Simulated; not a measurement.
**Two inputs for K2Be2O3**

Cell: a Materials Project structure (computed, not necessarily an observed phase).

Space group P2_1/c (No. 14); a = 4.9562, b = 8.1878, c = 6.4372 Å, β = 115.03°.

```
site  Wyckoff  site symmetry       x       y       z
   K       4e              1  0.2145  0.3542  0.9207
  Be       4e              1  0.3028  0.5094  0.5038
  O9       2a             -1  0.0000  0.5000  0.5000
 O11       4e              1  0.3892  0.9589  0.7969
```

One atom of each set is listed.

Reference run. The numbers come from a DFT calculation (PBE, plane waves and PAW (field gradients read without the response of the frozen cores, which leaves them typically 4 to 6 % off), scalar-relativistic, 420 eV cutoff, Γ-centred 5×3×4 k-points, Fermi–Dirac smearing 0.02 eV).

Question: The input is changed as follows: `hamiltonian.xc`: pbe → r2scan. What happens to V_zz (10²¹ V/m²) and η?

Answer: 

```
site  V_zz reference  η reference  V_zz changed  η changed
   K           -1.87         0.38         -1.95       0.38
  Be            1.29         0.14          1.30       0.14
  O9           -4.40         0.11         -4.55       0.13
 O11            1.28         0.42          1.50       0.40
```

The largest change of V_zz is on O11, from 1.28 to 1.50. In per cent, |V_zz| changes by +4 on K, +1 on Be, +3 to +18 on O (all sites that start above 0.5). The cutoff that the program takes moves with it, from 420 to 500 eV. At these positions the changed run has forces up to 0.3 eV/Å, so its atoms aren't at their own equilibrium. SCF iterations: 8 and 8.

Of two timed runs behind this (inputs of 14 atoms), the shorter needed 15 s of wall time and the longer 36 s, on one thread of Intel Xeon 6975P-C (Granite Rapids). Launch command: `dft run input.yaml --threads 1 --pin off --max-ram 3072MiB --backend cpu --events-out ev --progress --plain --runs-dir out`. The hosts were shared, and the program was a development build.
